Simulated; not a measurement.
## All-electron card of ZnNi

```
Zn Ni
1.0
     2.69658    0.00000    0.00000
     0.00000    2.69658    0.00000
     0.00000    0.00000    3.18195
Zn Ni
1 1
Cartesian
  1.3483 1.3483 1.5910
  0.0000 0.0000 0.0000
```

Atom numbers follow the list: Zn1, Ni2.

The cell is the one relaxed in the Materials Project (mp-429), not relaxed further here; entries there can be hypothetical.

Spin polarisation is left out, and whether a magnetic state lies lower isn't shown here.

Methods: DFT, r2SCAN, all-electron LAPW, scalar-relativistic; DFT, r2SCAN, PAW with the program's default frozen-core files, scalar-relativistic.

For LAPW: a Γ-centred 12×12×10 k mesh, Fermi–Dirac smearing of 0.03 eV, basis error target 1 meV/atom, no spin polarisation. PAW takes a cutoff of 500 eV at this cell (files made with PBE, cores remade for this functional). The runs share mesh, smearing and spin set-up. Values come from LAPW unless marked.

```yaml
Pressure_at_this_cell: -0.21 GPa
Band_gap: "none: bands cross the Fermi level, a metal"
Stress_xx_yy_zz_compression_positive: -0.46, -0.46, 0.30 GPa
Density_of_states_at_the_Fermi_level_0.2_eV_bin: 0.55 states/eV per cell
Löwdin_charges_with_0.68_e_of_the_cell_spilling_out_of_the_atomic_basis_so_their_sizes_and_signs_hang_on_that_basis: Zn1 0.81, Ni2 -0.13 e
Bader_charges_from_the_PAW_run: Zn1 +0.23, Ni2 -0.23 e
Volume_per_atom: 11.57 Å³
```

Time and hardware: of two timed runs behind this (inputs of 2 atoms), the shorter took 35 s of wall time and the longer 55 s, on one thread of Arm Neoverse V1. Launch command: `dft run input.yaml --threads 1 --pin off --max-ram 2048MiB --backend cpu --events-out ev --progress --plain --runs-dir out`. The hosts were shared with other jobs. The program was a development build.
